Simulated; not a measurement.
Crystal: Sn.

```
CELL_PARAMETERS angstrom
0.00000 3.23334 3.23334
3.23334 0.00000 3.23334
3.23334 3.23334 0.00000
ATOMIC_POSITIONS crystal
Sn 0.75000 0.75000 0.75000
Sn 0.50000 0.50000 0.50000
```

This isn't the form of Sn at room conditions, which is tetragonal (white tin).

Base run:

| Quantity | Value |
| --- | --- |
| Program | unnamed code |
| Functional | r2SCAN |
| Potentials or basis | all-electron LAPW, scalar-relativistic |
| Cutoff | 257 eV |
| Density cutoff | 1027 eV |
| Basis error allowed | 0.001 eV/atom |
| k mesh | 7 × 7 × 7 |
| Occupations | fermi-dirac, width 0.05 eV |
| Spin | no spin polarisation |

Its results: pressure 2.2 GPa.

Q: The run is repeated on the same cell with these changes: functional from r2SCAN to PBE. What comes out?

A: Pressure 3.8 GPa.

Not every run made on this cell is shown here.

Of two timed runs behind this (inputs of 2 atoms), the shorter took 8.9 s of wall time and the longer 43 s, on one thread of Intel Xeon Platinum 8488C (Sapphire Rapids) or Intel Xeon at 2.5 GHz (Skylake/Cascade Lake). The hosts were shared, and the program was a development build.
